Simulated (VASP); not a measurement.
# Al2O3 (R-3) in VASP: notebook, part 2 of 2

VASP 6.6.1. Earlier steps stand in the parts before.

### 3 Band structure, SCAN

File INCAR:

```
  PREC = Accurate
  ENCUT = 520
  EDIFF = 1E-6
  ISMEAR = -1
  SIGMA = 0.05
  LREAL = False
  LASPH = True
  NELM = 100
  ALGO = Normal
  ISIF = 2
  LWAVE = False
  LCHARG = False
  METAGGA = SCAN
  LMIXTAU = True
```

File KPOINTS:

```
regular mesh
0
Gamma
  5 5 5
```

File POSCAR:

```
Al2O3
1.0
    2.3988000139      1.3849478338      4.4627087000
   -2.3988000139      1.3849478338      4.4627087000
    0.0000000000     -2.7698956675      4.4627087000
Al O
4 6
Direct
    0.6931981500      0.6931981500      0.6931981500
    0.3068018500      0.3068018500      0.3068018500
    0.5000000000      0.5000000000      0.5000000000
    0.0000000000      0.0000000000      0.0000000000
    0.1079725200      0.3960377100      0.7203614700
    0.2796385300      0.8920274800      0.6039622900
    0.6039622900      0.2796385300      0.8920274800
    0.3960377100      0.7203614700      0.1079725200
    0.7203614700      0.1079725200      0.3960377100
    0.8920274800      0.6039622900      0.2796385300
```

File KPOINTS_OPT:

```
path GLB1,BZGX,QFP1Z,LP
10
line-mode
reciprocal
 0.0000000000  0.0000000000  0.0000000000  G
 0.5000000000  0.0000000000  0.0000000000  L

 0.5000000000  0.0000000000  0.0000000000  L
 0.5000000000  0.2308730922 -0.2308730922  B1

 0.7691269078  0.5000000000  0.2308730922  B
 0.5000000000  0.5000000000  0.5000000000  Z

 0.5000000000  0.5000000000  0.5000000000  Z
 0.0000000000  0.0000000000  0.0000000000  G

 0.0000000000  0.0000000000  0.0000000000  G
 0.3654365461  0.0000000000 -0.3654365461  X

 0.6345634539  0.3654365461  0.0000000000  Q
 0.5000000000  0.5000000000  0.0000000000  F

 0.5000000000  0.5000000000  0.0000000000  F
 0.6345634539  0.6345634539  0.2308730922  P1

 0.6345634539  0.6345634539  0.2308730922  P1
 0.5000000000  0.5000000000  0.5000000000  Z

 0.5000000000  0.0000000000  0.0000000000  L
 0.7691269078  0.3654365461  0.3654365461  P
```

Potentials or basis: VASP PAW PBE potentials, release 64 (Al, O).

Started as:

```sh
$ cat potpaw_PBE.64/Al/POTCAR potpaw_PBE.64/O/POTCAR > POTCAR
$ mpirun -np 1 vasp_std > vasp.out
```

OUTCAR:

```text
PREC = Accurate
   ENCUT = 520
   EDIFF = 1E-6
   ISMEAR = -1
   LREAL = False
   LASPH = True
   NELM = 100
   ISIF = 2
   METAGGA = SCAN

 ion  position               nearest neighbor table
   1  0.693  0.693  0.693-   5 1.83   8 1.83   9 1.83  10 2.00   6 2.00   7 2.00   3 2.59   4 2.79
                             4 2.79   4 2.79   2 2.86   2 2.86   2 2.86   3 3.35   3 3.35   3 3.35
   2  0.307  0.307  0.307-  10 1.83   7 1.83   6 1.83   5 2.00   9 2.00   8 2.00   3 2.59   4 2.79
                             4 2.79   4 2.79   1 2.86   1 2.86   1 2.86   3 3.35   3 3.35   3 3.35
   3  0.500  0.500  0.500-   7 1.92   8 1.92   6 1.92   9 1.92   5 1.92  10 1.92   1 2.59   2 2.59
                             2 3.35   1 3.35   2 3.35   2 3.35   1 3.35   1 3.35
   4  0.000  0.000  0.000-   7 1.91   8 1.91   6 1.91   9 1.91   5 1.91  10 1.91   1 2.79   1 2.79
                             2 2.79   2 2.79   1 2.79   2 2.79
   5  0.108  0.396  0.720-   1 1.83   4 1.91   3 1.92   2 2.00
   6  0.280  0.892  0.604-   2 1.83   4 1.91   3 1.92   1 2.00
   7  0.604  0.280  0.892-   2 1.83   4 1.91   3 1.92   1 2.00
   8  0.396  0.720  0.108-   1 1.83   4 1.91   3 1.92   2 2.00
   9  0.720  0.108  0.396-   1 1.83   4 1.91   3 1.92   2 2.00
  10  0.892  0.604  0.280-   2 1.83   4 1.91   3 1.92   1 2.00

  LATTYP: Found a trigonal (rhomboedric) cell.
 ALAT       =     5.2524366679
 COS(alpha) =     0.5828459811

  Lattice vectors:

 A1 = (   2.3988000139,   1.3849478338,   4.4627087000)
 A2 = (  -2.3988000139,   1.3849478338,   4.4627087000)
 A3 = (   0.0000000000,  -2.7698956675,   4.4627087000)

Analysis of symmetry for initial positions (statically):
=====================================================================
 Subroutine PRICEL returns:
 Original cell was already a primitive cell.

 Routine SETGRP: Setting up the symmetry group for a
 trigonal (rhombohedral) supercell.

 Subroutine GETGRP returns: Found  6 space group operations
 (whereof  6 operations were pure point group operations)
 out of a pool of 12 trial point group operations.

The static configuration has the point symmetry S_6 .

Analysis of symmetry for dynamics (positions and initial velocities):
[... 156 lines left out ...]
 non-spin polarized calculation
  energy-cutoff  :      520.00
  volume of cell :       88.96
 maximum number of plane-waves:      2416
   NGX = 19   NGY = 19   NGZ = 19

 number of electron      47.9999997 magnetization

 Free energy of the ion-electron system (eV)
  ---------------------------------------------------
  ext. energy  EPLUGINS =         0.00000000
  ---------------------------------------------------
  free energy    TOTEN  =      -101.31755013 eV

  energy without entropy =     -101.31755013  energy(sigma->0) =     -101.31755013

 E-fermi :   6.1317     XC(G=0): -11.9155

 val. band max:        4.9965467638   @ k =   0.2000   0.2000   0.2000
 cond. band min:      11.8827142176   @ k =   0.0000   0.0000   0.0000
 fundamental gap:      6.8861674538
 Fermi energy:         6.1317284417

 k-point     1 :       0.0000    0.0000    0.0000
  band No.  band energies     occupation
      1     -15.2506      2.00000
      2     -12.9123      2.00000
      3     -12.5843      2.00000
      4     -12.5843      2.00000
      5     -12.5743      2.00000
      6     -12.5743      2.00000
[... 748 lines left out ...]
     29      17.5085      0.00000
     30      17.9398      0.00000

------------------------ aborting loop because EDIFF is reached ----------------------------------------

  FORCE on cell =-STRESS in cart. coord.  units (eV):
  Direction    XX          YY          ZZ          XY          YZ          ZX
  --------------------------------------------------------------------------------------
  -------------------------------------------------------------------------------------
  Total       -0.3970729     -0.3970729     -0.4490415     -0.0000208     -0.0000000      0.0000000
  in kB       -7.1516061     -7.1516061     -8.0876022     -0.0003744     -0.0000000      0.0000000
  external PRESSURE =      -7.4636048 kB  Pullay stress =       0.0000000 kB

 VOLUME and BASIS-vectors are now :
 -----------------------------------------------------------------------------
  energy-cutoff  :      520.00
  volume of cell :       88.96
      direct lattice vectors                 reciprocal lattice vectors
     2.398800014  1.384947834  4.462708700     0.208437551  0.120341476  0.074693052
    -2.398800014  1.384947834  4.462708700    -0.208437551  0.120341476  0.074693052
     0.000000000 -2.769895668  4.462708700     0.000000000 -0.240682952  0.074693052

 POSITION                                       TOTAL-FORCE (eV/Angst)
 -----------------------------------------------------------------------------------
      0.00000      0.00000      9.28062        -0.000000      0.000000      0.020456
      0.00000      0.00000      4.10750        -0.000000     -0.000000     -0.020456
      0.00000      0.00000      6.69406        -0.000000      0.000000     -0.000000
      0.00000      0.00000      0.00000        -0.000000      0.000000     -0.000000
     -0.69101     -1.29730      5.46401        -0.006392      0.004773     -0.014992
     -1.46900     -0.05022      7.92411         0.000937      0.007922      0.014992
      0.77799     -1.24708      7.92411        -0.007329     -0.003149      0.014992
     -0.77799      1.24708      5.46401         0.007329      0.003149     -0.014992
      1.46900      0.05022      5.46401        -0.000937     -0.007922     -0.014992
      0.69101      1.29730      7.92411         0.006392     -0.004773      0.014992
 -----------------------------------------------------------------------------------
    total drift:                               -0.000000      0.000000     -0.000000

  FREE ENERGIE OF THE ION-ELECTRON SYSTEM (eV)
  ---------------------------------------------------
  free  energy   TOTEN  =      -101.3175501329 eV

  energy  without entropy=     -101.3175501329  energy(sigma->0) =     -101.31755013
```

OSZICAR:

```text
N       E                     dE             d eps       ncg     rms          rms(c)
DAV:   1     0.230844337520E+03    0.23084E+03   -0.26212E+04  1404   0.154E+03
DAV:   2    -0.108729012317E+03   -0.33957E+03   -0.33085E+03  1766   0.331E+02
DAV:   3    -0.123091293800E+03   -0.14362E+02   -0.14325E+02  1656   0.746E+01
[... 49 lines left out ...]
       N       E                     dE             ncg
DAV:   1     0.828337508767E+04   -0.21213E+05     1260
DAV:   2     0.146213951129E+04   -0.68212E+04     1650
DAV:   3     0.117826014548E+04   -0.28388E+03     1512
DAV:   4     0.117532177996E+04   -0.29384E+01     1500
DAV:   5     0.117526450044E+04   -0.57280E-01     1518
DAV:   6     0.117526278337E+04   -0.17171E-02     1512
DAV:   7     0.117526272018E+04   -0.63196E-04     1496
DAV:   8     0.117526271799E+04   -0.21874E-05     1096
DAV:   9     0.117526271773E+04   -0.26383E-06     1008
```

It took 11 min on 1 thread of Intel Xeon Platinum 8375C at 2.90GHz (Ice Lake), shared host; peak memory 0.28 GiB.

What came out:

```yaml
Free_energy: -101.3176 eV
Pressure: -0.7 GPa
Largest_force: 0.020 eV/Å
Band_gap_on_the_k_mesh: 6.89 eV, indirect (least direct gap 6.90 eV)
Band_gap_along_the_path: 6.88 eV, indirect (least direct gap 6.90 eV)
```

Forces on the atoms (eV/Å):
```
Al   0.000  0.000  0.020
Al   0.000  0.000 -0.020
Al   0.000  0.000  0.000
Al   0.000  0.000  0.000
O   -0.006  0.005 -0.015
O    0.001  0.008  0.015
O   -0.007 -0.003  0.015
O    0.007  0.003 -0.015
O   -0.001 -0.008 -0.015
O    0.006 -0.005  0.015
```

Levels at the corners of the path, in eV from the valence-band top:
| point | band 22 | band 23 | band 24 | band 25 | band 26 | band 27 |
| --- | --- | --- | --- | --- | --- | --- |
| Γ | -0.05 | -0.02 | -0.02 | 6.88 | 9.93 | 11.93 |
| L | -0.90 | -0.24 | -0.23 | 9.98 | 10.11 | 10.47 |
| L | -0.90 | -0.24 | -0.23 | 9.98 | 10.11 | 10.47 |
| B1 | -0.80 | -0.53 | -0.31 | 10.08 | 10.33 | 10.81 |
| B | -0.80 | -0.53 | -0.31 | 10.08 | 10.33 | 10.81 |
| Z | -0.85 | -0.07 | -0.07 | 9.19 | 9.20 | 11.65 |
| Z | -0.85 | -0.07 | -0.07 | 9.19 | 9.20 | 11.65 |
| Γ | -0.05 | -0.02 | -0.02 | 6.88 | 9.93 | 11.93 |
| Γ | -0.05 | -0.02 | -0.02 | 6.88 | 9.93 | 11.93 |
| X | -0.73 | -0.46 | -0.33 | 9.83 | 10.35 | 10.69 |
| Q | -0.73 | -0.46 | -0.33 | 9.83 | 10.35 | 10.69 |
| F | -0.77 | -0.45 | -0.41 | 10.18 | 10.25 | 10.98 |
| F | -0.77 | -0.45 | -0.41 | 10.18 | 10.25 | 10.98 |
| P1 | -0.76 | -0.61 | -0.33 | 10.34 | 10.37 | 10.86 |
| P1 | -0.76 | -0.61 | -0.33 | 10.34 | 10.37 | 10.86 |
| Z | -0.85 | -0.07 | -0.07 | 9.19 | 9.20 | 11.65 |
| L | -0.90 | -0.24 | -0.23 | 9.98 | 10.11 | 10.47 |
| P | -0.76 | -0.61 | -0.33 | 10.34 | 10.37 | 10.86 |

Caveat: the PAW data sets were made with another functional, which shifts forces and pressure a little.

### 4 Band structure, TPSS

INCAR, as its differences from that of step 3:

```diff
@@ -12,3 +12,3 @@
   LCHARG = False
-  METAGGA = SCAN
+  METAGGA = TPSS
   LMIXTAU = True
```

KPOINTS is that of step 3.

POSCAR is that of step 3.

KPOINTS_OPT is that of step 3.

Potentials or basis: VASP PAW PBE potentials, release 64 (Al, O).

Started as:

```sh
$ cat potpaw_PBE.64/Al/POTCAR potpaw_PBE.64/O/POTCAR > POTCAR
$ mpirun -np 1 vasp_std > vasp.out
```

OUTCAR:

```text
PREC = Accurate
   ENCUT = 520
   EDIFF = 1E-6
   ISMEAR = -1
   LREAL = False
   LASPH = True
   NELM = 100
   ISIF = 2
   METAGGA = TPSS

 ion  position               nearest neighbor table
   1  0.693  0.693  0.693-   5 1.83   8 1.83   9 1.83  10 2.00   6 2.00   7 2.00   3 2.59   4 2.79
                             4 2.79   4 2.79   2 2.86   2 2.86   2 2.86   3 3.35   3 3.35   3 3.35
   2  0.307  0.307  0.307-  10 1.83   7 1.83   6 1.83   5 2.00   9 2.00   8 2.00   3 2.59   4 2.79
                             4 2.79   4 2.79   1 2.86   1 2.86   1 2.86   3 3.35   3 3.35   3 3.35
   3  0.500  0.500  0.500-   7 1.92   8 1.92   6 1.92   9 1.92   5 1.92  10 1.92   1 2.59   2 2.59
                             2 3.35   1 3.35   2 3.35   2 3.35   1 3.35   1 3.35
   4  0.000  0.000  0.000-   7 1.91   8 1.91   6 1.91   9 1.91   5 1.91  10 1.91   1 2.79   1 2.79
                             2 2.79   2 2.79   1 2.79   2 2.79
   5  0.108  0.396  0.720-   1 1.83   4 1.91   3 1.92   2 2.00
   6  0.280  0.892  0.604-   2 1.83   4 1.91   3 1.92   1 2.00
   7  0.604  0.280  0.892-   2 1.83   4 1.91   3 1.92   1 2.00
   8  0.396  0.720  0.108-   1 1.83   4 1.91   3 1.92   2 2.00
   9  0.720  0.108  0.396-   1 1.83   4 1.91   3 1.92   2 2.00
  10  0.892  0.604  0.280-   2 1.83   4 1.91   3 1.92   1 2.00

[... 962 lines left out ...]
     30      17.4547      0.00000

------------------------ aborting loop because EDIFF is reached ----------------------------------------

  FORCE on cell =-STRESS in cart. coord.  units (eV):
  Direction    XX          YY          ZZ          XY          YZ          ZX
  --------------------------------------------------------------------------------------
  -------------------------------------------------------------------------------------
  Total        2.7893233      2.7893233      2.8454569     -0.0000002      0.0000000      0.0000000
  in kB       50.2379822     50.2379822     51.2489939     -0.0000045      0.0000000      0.0000000
  external PRESSURE =      50.5749861 kB  Pullay stress =       0.0000000 kB

 VOLUME and BASIS-vectors are now :
 -----------------------------------------------------------------------------
  energy-cutoff  :      520.00
  volume of cell :       88.96
      direct lattice vectors                 reciprocal lattice vectors
     2.398800014  1.384947834  4.462708700     0.208437551  0.120341476  0.074693052
    -2.398800014  1.384947834  4.462708700    -0.208437551  0.120341476  0.074693052
     0.000000000 -2.769895668  4.462708700     0.000000000 -0.240682952  0.074693052

 POSITION                                       TOTAL-FORCE (eV/Angst)
 -----------------------------------------------------------------------------------
      0.00000      0.00000      9.28062        -0.000000      0.000000      0.110086
      0.00000      0.00000      4.10750        -0.000000     -0.000000     -0.110086
      0.00000      0.00000      6.69406        -0.000000      0.000000      0.000000
      0.00000      0.00000      0.00000        -0.000000      0.000000      0.000000
     -0.69101     -1.29730      5.46401         0.052734     -0.054088      0.176404
     -1.46900     -0.05022      7.92411        -0.020474     -0.072712     -0.176404
      0.77799     -1.24708      7.92411         0.073208      0.018625     -0.176404
     -0.77799      1.24708      5.46401        -0.073208     -0.018625      0.176404
      1.46900      0.05022      5.46401         0.020474      0.072712      0.176404
      0.69101      1.29730      7.92411        -0.052734      0.054088     -0.176404
 -----------------------------------------------------------------------------------
    total drift:                                0.000000      0.000000     -0.000000

  FREE ENERGIE OF THE ION-ELECTRON SYSTEM (eV)
  ---------------------------------------------------
  free  energy   TOTEN  =      -105.3657960016 eV

  energy  without entropy=     -105.3657960016  energy(sigma->0) =     -105.36579600
```

Wall time 14 min (1 thread of Intel Xeon Platinum 8375C at 2.90GHz (Ice Lake), shared host); peak memory 0.29 GiB.

What came out:

```
Free energy             : -105.3658 eV
Pressure                : 5.1 GPa
Largest force           : 0.192 eV/Å
Band gap on the k mesh  : 6.22 eV, indirect (least direct gap 6.23 eV)
Band gap along the path : 6.21 eV, indirect (least direct gap 6.23 eV)
```

Forces on the atoms (eV/Å):
```
Al   0.000  0.000  0.110
Al   0.000  0.000 -0.110
Al   0.000  0.000  0.000
Al   0.000  0.000  0.000
O    0.053 -0.054  0.176
O   -0.020 -0.073 -0.176
O    0.073  0.019 -0.176
O   -0.073 -0.019  0.176
O    0.020  0.073  0.176
O   -0.053  0.054 -0.176
```

Levels at the corners of the path, in eV from the valence-band top:
| point | band 22 | band 23 | band 24 | band 25 | band 26 | band 27 |
| --- | --- | --- | --- | --- | --- | --- |
| Γ | -0.05 | -0.02 | -0.02 | 6.21 | 9.19 | 11.28 |
| L | -0.89 | -0.23 | -0.23 | 9.36 | 9.49 | 9.76 |
| L | -0.89 | -0.23 | -0.23 | 9.36 | 9.49 | 9.76 |
| B1 | -0.79 | -0.52 | -0.30 | 9.44 | 9.74 | 10.09 |
| B | -0.79 | -0.52 | -0.30 | 9.44 | 9.74 | 10.09 |
| Z | -0.82 | -0.07 | -0.07 | 8.50 | 8.55 | 10.95 |
| Z | -0.82 | -0.07 | -0.07 | 8.50 | 8.55 | 10.95 |
| Γ | -0.05 | -0.02 | -0.02 | 6.21 | 9.19 | 11.28 |
| Γ | -0.05 | -0.02 | -0.02 | 6.21 | 9.19 | 11.28 |
| X | -0.72 | -0.45 | -0.32 | 9.20 | 9.72 | 9.99 |
| Q | -0.72 | -0.45 | -0.32 | 9.20 | 9.72 | 9.99 |
| F | -0.77 | -0.44 | -0.40 | 9.57 | 9.61 | 10.24 |
| F | -0.77 | -0.44 | -0.40 | 9.57 | 9.61 | 10.24 |
| P1 | -0.75 | -0.61 | -0.33 | 9.74 | 9.77 | 10.15 |
| P1 | -0.75 | -0.61 | -0.33 | 9.74 | 9.77 | 10.15 |
| Z | -0.82 | -0.07 | -0.07 | 8.50 | 8.55 | 10.95 |
| L | -0.89 | -0.23 | -0.23 | 9.36 | 9.49 | 9.76 |
| P | -0.75 | -0.61 | -0.33 | 9.74 | 9.77 | 10.15 |

Caveat: the PAW data sets were made with another functional, which shifts forces and pressure a little.

### 5 Summary

| level | gap on the mesh (eV) | pressure (GPa) | largest force (eV/Å) |
| --- | --- | --- | --- |
| r2SCAN | 6.95 | 0.4 | 0.02 |
| SCAN | 6.89 | -0.7 | 0.02 |
| TPSS | 6.22 | 5.1 | 0.19 |

Alike in all rows: task band structure; potentials or basis VASP PAW PBE potentials, release 64 (Al, O); no spin polarisation; cell as given; k mesh 5 × 5 × 5; cutoff (eV) 520; smearing fermi-dirac 0.05 eV.

On the cell as given the gap runs from 6.21 eV (TPSS) to 6.94 eV (r2SCAN). The pressure there spans -0.7 GPa (SCAN) to 5.1 GPa (TPSS); a positive pressure means that this level wants a larger cell, a negative one a smaller.

Caveats: the PAW data sets were made with another functional, which shifts forces and pressure a little.

Absolute energies hang on the potentials; compare differences alone.
